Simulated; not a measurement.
How far is PAW off for CdCl₂?

```xyz
3
Lattice="1.8882 1.0901 5.8192 -1.8882 1.0901 5.8192 0.0000 -2.1803 5.8192" Properties=species:S:1:pos:R:3 pbc="T T T"
Cd    0.0000    0.0000    0.0000
Cl    0.0000    0.0000   13.0932
Cl    0.0000    0.0000    4.3644
```

Atom numbers follow the list: Cd1, Cl2, Cl3.

The conventional cell has a = 3.776 Å, b = 3.776 Å, c = 17.458 Å, α = 90.00°, β = 90.00°, γ = 120.00°. Around Cd (atom 1) lie 6 Cl at 2.62 Å. Cl (atom 2) has 3 Cd at 2.62 Å as nearest neighbours.

The cell comes from COD entry 1011332, which wasn't checked; take it as a given geometry. It is an old determination, and later ones may differ. The listed cell was then made from it by scaling, straining or moving an atom.

Methods: DFT, PBEsol, PAW with the program's default frozen-core files, scalar-relativistic; DFT, PBEsol, all-electron PAW with datasets made for the crystal, scalar-relativistic; DFT, PBEsol, all-electron LAPW, scalar-relativistic.

For PAW: a Γ-centred 8×8×8 k mesh, Fermi–Dirac smearing of 0.02 eV, cutoff 420 eV, no spin polarisation; the PAW files were made with PBE, and the program remakes their frozen cores for this functional. The crystal-made all-electron datasets (AE datasets) take a cutoff of 260 eV at this cell. LAPW targets a basis error of 1 meV/atom. The runs share mesh, smearing and spin set-up. Plane-wave (PAW) pressures include the program's estimate of the Pulay term.

Stress and pressure are positive in compression.

The change that made this cell: equal xx and yy strain of -2 %.

No spin–orbit coupling: at heavy atoms the gradients can be off by tens of per cent for that reason.

```json
{"quantity": "pressure (GPa)", "PAW": "0.71", "AE datasets": "0.72", "LAPW": "0.72"}
{"quantity": "stress xx (GPa)", "PAW": "0.88", "AE datasets": "0.89", "LAPW": "0.89"}
{"quantity": "stress zz (GPa)", "PAW": "0.36", "AE datasets": "0.38", "LAPW": "0.38"}
{"quantity": "force on Cl2, z (eV/Å)", "PAW": "-0.103", "AE datasets": "-0.101", "LAPW": "-0.101"}
{"quantity": "band gap (eV)", "PAW": "3.457", "AE datasets": "3.460", "LAPW": "3.460"}
{"quantity": "largest principal field gradient Vzz at Cd1 (10²¹ V/m²)", "PAW": "1.35", "AE datasets": "1.37", "LAPW": "–"}
{"quantity": "largest principal field gradient Vzz at Cl2 (10²¹ V/m²)", "PAW": "-2.42", "AE datasets": "-2.40", "LAPW": "–"}
```

Timing: 3 timed runs behind this (inputs of 3 atoms) needed 7.2 to 41 s of wall time each, on one thread of Arm Neoverse V1. Launch command: `dft run input.yaml --threads 1 --pin off --max-ram 4096MiB --backend cpu --events-out ev --progress --plain --runs-dir out`. The hosts were shared, so the times are rough. The program was a development build.
